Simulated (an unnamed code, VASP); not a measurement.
# Pb in VASP and in the unnamed code

File INCAR:

```
SYSTEM = Pb
PREC = Accurate ; ENCUT = 520
EDIFF = 1E-6 ; ISMEAR = 0
SIGMA = 0.1 ; LREAL = .False.
LASPH = .True. ; NELM = 100
ALGO = Fast ; ISIF = 2
LWAVE = .False. ; LCHARG = .False.
GGA = PE ; NBANDS = 36
```

KPOINTS

```
Automatic mesh
0
Gamma
  6 6 1
  0 0 0
```

File POSCAR:

```
Pb
1.0
    3.9944580802      0.0000000000      0.0000000000
   -1.9972290401      3.4593021718      0.0000000000
    0.0000000000      0.0000000000     39.2480305535
Pb
4
Direct
    0.0000000000      0.0000000000      0.5704687700
    0.0000000000      0.0000000000      0.4295312300
    0.3333333300      0.6666666700      0.4295245600
    0.6666666700      0.3333333300      0.5704754400
```

Input for the unnamed code:

```yaml
crystal:
  lattice:
    - [3.9944580802, 0.0, 0.0]
    - [-1.9972290401, 3.4593021718, 0.0]
    - [0.0, 0.0, 39.2480305535]
  atoms:
    - { symbol: Pb, position: [0.0, 0.0, 0.57046877] }
    - { symbol: Pb, position: [0.0, 0.0, 0.42953123] }
    - { symbol: Pb, position: [0.33333333, 0.66666667, 0.42952456] }
    - { symbol: Pb, position: [0.66666667, 0.33333333, 0.57047544] }
basis:
  ecutwfc: 420
kpoints:
  mp_grid: { grid: [6, 6, 1] }
hamiltonian:
  xc: pbe
scf:
  occupations: { method: gaussian, width: 0.1 }
output:
  forces: true
  stress: true
  eigenvalues: true
```

Alike in both runs: task single point; functional PBE; k mesh 6 × 6 × 1; occupations gaussian, width 0.1 eV; no spin polarisation.

```csv
,VASP,unnamed code
version,VASP 6.6.1,unnamed code
potentials or method,"VASP PAW PBE potentials, release 64 (Pb_d)","scalar-relativistic, plane waves, PAW"
plane-wave cutoff (eV),520,420
valence electrons in the cell,56,56
```

The unnamed code gave:

```
gap on the k mesh at the Fermi level (eV) : none
rms of the force components (eV/Å)        : 0.008
```

Which values does VASP return?

gap on the k mesh at the Fermi level (eV): none; rms of the force components (eV/Å): 0.007.

Atom by atom the forces differ by 0.001 eV/Å (rms over components). A gap of «none» marks a metal or a gap that the smearing closes.

The runs have no spin-orbit coupling, so splittings on Pb are missing.

Run times:

- unnamed code: 21 s of wall time on 1 thread (processor not recorded), started by `dft run input.yaml --threads 1 --pin off --max-ram 1331MiB --backend cpu --events-out ev --progress --plain --runs-dir out`.

Each run was timed once on a shared host, so it is rough. A time includes anything else that the run computed. The unnamed code was a development build. These times show the scale of the cost.
